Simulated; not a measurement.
# LiHg: the cost of one run

Method: DFT r²SCAN, scalar-relativistic.

### Step 1. Starting point

Symmetry: Pm-3m, No. 221, cubic system. The conventional cell has a = 3.301 Å, b = 3.301 Å, c = 3.301 Å, α = 90.00°, β = 90.00°, γ = 90.00°. Li (site symmetry m-3m) is surrounded by 8 Hg at 2.86 Å. Hg (site symmetry m-3m) has 8 Li at 2.86 Å as nearest neighbours.

Structure file:

```xyz
2
Lattice="3.3013 0.0000 0.0000 0.0000 3.3013 0.0000 0.0000 0.0000 3.3013" Properties=species:S:1:pos:R:3 pbc="T T T"
Li    1.6507    1.6507    1.6507
Hg    0.0000    0.0000    0.0000
```

Structure from a Materials Project entry, not relaxed further.

Atoms are numbered in the order of the input: Li1, Hg2.

### Step 2. Volume × 0.9405, LAPW

input.yaml reads:

```yaml
crystal:
  lattice:
    - [3.2345121613, 0.0, 0.0]
    - [0.0, 3.2345121613, 0.0]
    - [0.0, 0.0, 3.2345121613]
  atoms:
    - { symbol: Li, position: [0.5, 0.5, 0.5] }
    - { symbol: Hg, position: [0.0, 0.0, 0.0] }
kpoints:
  mp_grid: { grid: [10, 10, 10] }
scf:
  occupations: { method: fermi_dirac, width: 0.05 }
hamiltonian:
  xc: r2scan
  pseudopotentials: { kind: all_electron, lapw: { basis_error: 0.00025 } }
output:
  forces: true
  stress: true
  eigenvalues: true
```

Launch:

```
$ dft run input.yaml --threads 1 --pin off --max-ram 2048MiB --backend cpu --events-out ev --progress --plain --runs-dir out
```

**Question.** How long does this run take on 1 thread of Intel Xeon 6975P-C (Granite Rapids), shared host, and how much memory does it need?

About 8.2 s, with a peak of 0.47 GiB.
